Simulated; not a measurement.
# ZrSiRu: reading a single point

```
Ru Zr Si
1.0
     3.31721    5.74558    0.00000
    -3.31721    5.74558    0.00000
     0.00000    0.00000    3.64457
Ru Zr Si
3 3 3
Direct
  0.24800 0.75200 0.00000
  0.75200 0.00000 0.00000
  0.00000 0.24800 0.00000
  0.58000 0.42000 0.50000
  0.42000 0.00000 0.50000
  0.00000 0.58000 0.50000
  0.00000 0.00000 0.50000
  0.33330 0.33340 0.00000
  0.66670 0.66660 0.00000
```

The numbers come from plane-wave PAW DFT: PBE, no spin polarisation, 420 eV, 6×6×9 Γ-centred k points, fermi-dirac occupations (width 0.1 eV). Nothing was relaxed.

Question: Which atom feels the largest force, and which way?

Answer: The largest is on Ru2 (and as large on other atoms): 0.47 eV/Å, components (0.23, 0.41, 0.00). It makes 48° with the line to a nearest neighbour, Si7 at 2.46 Å.

Question: Give the Bader charges.

Answer: Bader charges in e: Zr +1.50, Si -0.92 to +0.11, Ru -0.93. In the mean Zr gives up most and Ru takes most.

Question: What does the stress say?

Answer: The pressure is 7.8 GPa (compression positive), so with the atoms held at these fractions the cell would first expand. The principal stresses 7.1, 7.1, 9.2 GPa differ, so its shape would change too.

Question: Is it stable against the elements?

Answer: -0.92 eV an atom against the elements' usual phases (free molecules for gases, crystals otherwise, with no correction for O₂ or N₂), so it is bound against them; other compounds may still compete. Relaxing would lower it.

Question: Metal or insulator?

Answer: It is a metal, with about 4.3 states/eV a cell as the mean within 0.25 eV of the Fermi level, mostly Ru d (42 %), Zr d (36 %) and Si p (14 %).

Origin: a database entry at a rescaled volume.

Cost: 110 s on 1 thread of Intel(R) Xeon(R) Platinum 8488C (Sapphire Rapids), with other jobs on the host, peak memory 0.71 GiB (start from a saved density). The time holds forces, stress, Bader, DOS, bands, ELF.
